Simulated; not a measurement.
Runs of the program on Sb. It takes space group Im-3m (No. 229, cubic). Conventional cell: a = 3.743 Å, b = 3.743 Å, c = 3.743 Å, α = 90.00°, β = 90.00°, γ = 90.00°. Sb (site symmetry m-3m) is surrounded by 8 Sb at 3.24 Å. This isn't the form of Sb at room conditions, which is rhombohedral.

```csv
task,level,cell,smearing,points for each segment of the path,gap on the mesh (eV),pressure (GPa),relaxed volume (Å³/atom)
band structure,revPBE,as given,fermi-dirac 0.05 eV,14,none,4.2,-
relaxation of cell and atoms,BLYP,relaxed,fermi-dirac 0.05 eV,-,none,0.0,(b)
relaxation of cell and atoms,PBEsol,relaxed,fermi-dirac 0.05 eV,-,none,0.0,26.21
band structure,PBEsol,as given,fermi-dirac 0.05 eV,14,none,0.0,-
relaxation of cell and atoms,LDA,relaxed,fermi-dirac 0.05 eV,-,none,0.0,(a)
band structure,RPBE,as given,fermi-dirac 0.05 eV,14,none,4.6,-
single point,PBE,as given,gaussian 0.012 eV,-,none,3.1,-
relaxation of cell and atoms,revPBE,relaxed,fermi-dirac 0.05 eV,-,none,0.0,27.95
```

Alike in all rows: potentials or basis built-in PAW; no spin polarisation; k mesh 10 × 10 × 10; cutoff (eV) 420.

Q: Estimate the missing entries.

A: (a) 25.74; (b) 30.28.

Caveats: the PAW data sets come from PBE, with cores solved anew for the run's functional, which leaves a small shift of forces and pressure (some runs); the plane-wave basis is chosen anew once the cell has moved, so the energies of steps on either side of that aren't comparable (some runs); spin-orbit coupling is left out, which moves the levels of the heavy elements (some runs); the volume moved by over 15 % (some runs).

A k mesh can miss the band edges, and the runs leave out spin-orbit coupling on Sb.

A gap of «none» marks a metal or a gap under the smearing width.

Cost: 8 timed runs behind this took 0.55 to 2.6 s of wall time each (median 1.2 s), on 2 threads of AMD EPYC 7R32 (Zen 2). Of these: PBE single point, 0.55 s; RPBE band structure, 1 s; PBEsol band structure, 1.1 s; PBEsol cell relaxation, 1.3 s; BLYP cell relaxation, 2.2 s; revPBE cell relaxation, 2.6 s. Launch command: `dft run input.yaml --threads 2 --pin off --max-ram 5632MiB --backend cpu --events-out ev --progress --plain --runs-dir out`. This isn't a like-for-like benchmark. The hosts were shared, so the times are rough. The program was a development build.
